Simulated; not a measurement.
## From the elastic tensor of AlAs at 15 GPa (stress–strain coefficients) to moduli and sound speeds

The calculation used DFT LDA, scalar-relativistic, plane waves, PAW. Plane waves to 420 eV; Γ-centred k mesh 10×10×10; fixed occupations. No spin polarisation.

It takes space group F-43m (No. 216, cubic). Conventional cell: a = 5.361 Å, b = 5.361 Å, c = 5.361 Å, α = 90.00°, β = 90.00°, γ = 90.00°. Al (site symmetry -43m) has 4 As at 2.32 Å as nearest neighbours. As (site symmetry -43m) has 4 Al at 2.32 Å as nearest neighbours.

Relaxed-ion constants (GPa, on the Cartesian axes of the calculation):
C11 = 163.9, C12 = 118.2, C13 = 118.2, C22 = 163.9, C23 = 118.2, C33 = 163.9, C44 = 53.7, C55 = 53.7, C66 = 53.7 GPa; the others vanish.

Density 4.392 g/cm³; 2 atoms in 38.53 Å³.

The values that follow are for a polycrystal of randomly turned grains, by Hill's mean where one number stands.

With S = C⁻¹: B_V = (C11+C22+C33+2(C12+C13+C23))/9, G_V = (C11+C22+C33−C12−C13−C23+3(C44+C55+C66))/15, 1/B_R = S11+S22+S33+2(S12+S13+S23), 15/G_R = 4(S11+S22+S33−S12−S13−S23)+3(S44+S55+S66); Hill is their mean. Then v_l = √((B+4G/3)/ρ), v_t = √(G/ρ), v_m = [(2/v_t³+1/v_l³)/3]^(−1/3) and Θ = (ħ/k_B)·v_m·(6π²n/V)^(1/3) for n atoms in the volume V; E = 9BG/(3B+G), ν = (3B−2G)/(2(3B+G)) and A^U = 5G_V/G_R + B_V/B_R − 6.

```json
{
 "Bulk modulus, Voigt / Reuss / Hill": "133.5 / 133.5 / 133.5 GPa",
 "Shear modulus, Voigt / Reuss / Hill": "41.4 / 34.9 / 38.1 GPa",
 "Young's modulus": "104 GPa",
 "Poisson ratio": "0.370",
 "Pugh ratio B/G": "3.50",
 "Universal anisotropy index": "0.93",
 "Longitudinal and transverse sound speeds": "6478 and 2946 m/s",
 "Debye temperature from the mean sound speed": "369 K"
}
```

Cost: 1 run of about 1.3 core-minutes, on Intel Xeon Platinum 8488C (Sapphire Rapids) (shared hosts).

Under this compression, zincblende AlAs resists a change of volume much more strongly than a change of shape. The weakest response is to tetragonal shear, governed by C11 − C12, whose modulus is less than half of C44. In an open tetrahedral network this distortion is taken up mainly by bending bond angles, which costs little, whereas compression shortens the bonds directly. Pressure probably widens the contrast, since short-range repulsion stiffens the bonds faster than the angular forces. The same imbalance makes ⟨111⟩ the stiffest direction and ⟨100⟩ the softest under uniaxial load, and it separates the Voigt and Reuss shear moduli.

The constants satisfy the cubic conditions for stability against homogeneous strain, but this doesn't make zincblende the equilibrium phase: AlAs is known to transform under pressure to the sixfold-coordinated NiAs structure, so the lattice described here may well be metastable. Nor does the B/G ratio of 3.50 establish ductility, because plasticity in a covalent semiconductor depends on dislocation mobility, which elastic moduli alone don't determine.
